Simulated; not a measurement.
Which YAML input does this script hand to the engine? (Python API)

The script, `srif.py`:
```python
# -*- coding: utf-8 -*-
"""Band structure of SrIF."""

import sys

import dft
import numpy as np
import pandas as pd

cell = (
    dft.Lattice.of((4.276109, 0.0, 0.0), (0.0, 4.276109, 0.0), (0.0, 0.0, 8.9788))
    .atom("Sr", (0.5, 0.0, 0.147823))
    .atom("Sr", (0.0, 0.5, 0.852177))
    .atom("I", (0.5, 0.0, 0.673355))
    .atom("I", (0.0, 0.5, 0.326645))
    .atom("F", (0.5, 0.5, 0.0))
    .atom("F", (0.0, 0.0, 0.0))
)

# high-symmetry points in fractions of the reciprocal vectors
path = [
    ("G", (0.0, 0.0, 0.0)),
    ("X", (0.0, 0.5, 0.0)),
    ("M", (0.5, 0.5, 0.0)),
    ("G", (0.0, 0.0, 0.0)),
]
job = (
    cell.calculation()
    .basis(550)
    .occupations("fixed")
    .kpoints(4, 4, 2)
    .functional("LDA")
    .band_structure([point for _, point in path], intervals=4)
    .forces()
)
try:
    outcome = job.run()
except dft.NonConvergedError as error:
    sys.exit(f"no convergence: {error}")
except dft.RefusalError as error:
    sys.exit(f"input refused: {error}")
r = outcome.report

print("%-22s %14.5f eV" % ("F = E - TS", r["free_energy_ev"]))
print("%-22s %14.5f eV" % ("E", r["internal_energy_ev"]))
print("%-22s %14.5f eV" % ("Harris-Foulkes", r["harris_foulkes_ev"]))
print("%-22s %14.5f eV" % ("Fermi level", r["fermi_energy_ev"]))

# forces, one row an atom
table = pd.DataFrame(r["forces_ev_ang"], columns=["fx", "fy", "fz"])
table.insert(0, "atom", [site["symbol"] for site in r["lattice"]["sites"]])
print(table.round(4).to_string())

bands = outcome.band_structure()
fermi = bands.fermi_energy_ev
for spin, channel in enumerate(bands.channels):
    print("channel", spin, "- levels within 8 eV of the Fermi level")
    for i, (label, _) in enumerate(path):
        levels = channel.eigenvalues_ev[i * 4] - fermi
        print(f"  {label:3s}", " ".join(f"{e:7.3f}" for e in levels if abs(e) < 8))
```

Output of `python srif.py`:
```text
F = E - TS               -23199.69315 eV
E                        -23199.69315 eV
Harris-Foulkes           -23199.69315 eV
Fermi level                   5.20589 eV
  atom   fx   fy      fz
0   Sr -0.0  0.0 -0.2791
1   Sr -0.0  0.0  0.2791
2    I  0.0  0.0  0.1663
3    I  0.0  0.0 -0.1663
4    F  0.0  0.0  0.0000
5    F  0.0  0.0  0.0000
channel 0 - levels within 8 eV of the Fermi level
  G    -4.486  -4.486  -4.485  -4.196  -3.584  -3.584  -1.677  -0.389  -0.389  -0.175   0.000   0.000   4.016   4.365   4.386   5.430   6.024   6.774   6.870
  X    -4.228  -4.228  -4.114  -4.114  -4.064  -4.064  -1.876  -1.876  -0.531  -0.531  -0.154  -0.154   5.148   5.148   5.327   5.327   6.390   6.390   6.691
  M    -4.690  -4.690  -3.826  -3.826  -3.595  -3.595  -1.858  -1.858  -1.290  -1.290  -0.635  -0.635   4.674   4.674   6.507   6.507   6.758   6.758   7.006
  G    -4.486  -4.486  -4.485  -4.196  -3.584  -3.584  -1.677  -0.389  -0.389  -0.175   0.000   0.000   4.016   4.365   4.386   5.430   6.024   6.774   6.870
```

`input.yaml`:
```yaml
crystal:
  lattice:
    - [4.276109, 0.0, 0.0]
    - [0.0, 4.276109, 0.0]
    - [0.0, 0.0, 8.9788]
  atoms:
    - { symbol: Sr, position: [0.5, 0.0, 0.147823] }
    - { symbol: Sr, position: [0.0, 0.5, 0.852177] }
    - { symbol: I, position: [0.5, 0.0, 0.673355] }
    - { symbol: I, position: [0.0, 0.5, 0.326645] }
    - { symbol: F, position: [0.5, 0.5, 0.0] }
    - { symbol: F, position: [0.0, 0.0, 0.0] }
basis:
  ecutwfc: 550.0
kpoints:
  mp_grid:
    grid: [4, 4, 2]
  band_path:
    path:
      - [0.0, 0.0, 0.0]
      - [0.0, 0.5, 0.0]
      - [0.5, 0.5, 0.0]
      - [0.0, 0.0, 0.0]
    npoints: 4
hamiltonian:
  xc: lda
scf:
  occupations:
    method: fixed
output:
  forces: true
```

Reading the output:
- Absolute energies stand on the zero of these potentials, so only differences at equal settings mean something. A total without «per atom» is that of the cell as typed.
- Under fixed occupations the level called the Fermi level is the highest filled one on the SCF mesh; off the mesh a filled band can lie a little above it.
- An absolute Fermi energy rests on an arbitrary zero of the periodic potential and has no direct meaning.
- This cell is a computed structure, which may not be the phase found in nature.
- Gaps and levels are Kohn-Sham values on a finite set of k-points, without spin-orbit coupling.

(A comment or docstring line of the script was reworded after the run, the code is as it ran; lines on the test bed's own set-up are left out of the output.)

Cost: of two timed runs behind this (inputs of 6 atoms), the shorter took 5.2 s of wall time and the longer 5.8 s, on one thread (processor not recorded). The program was a development build.
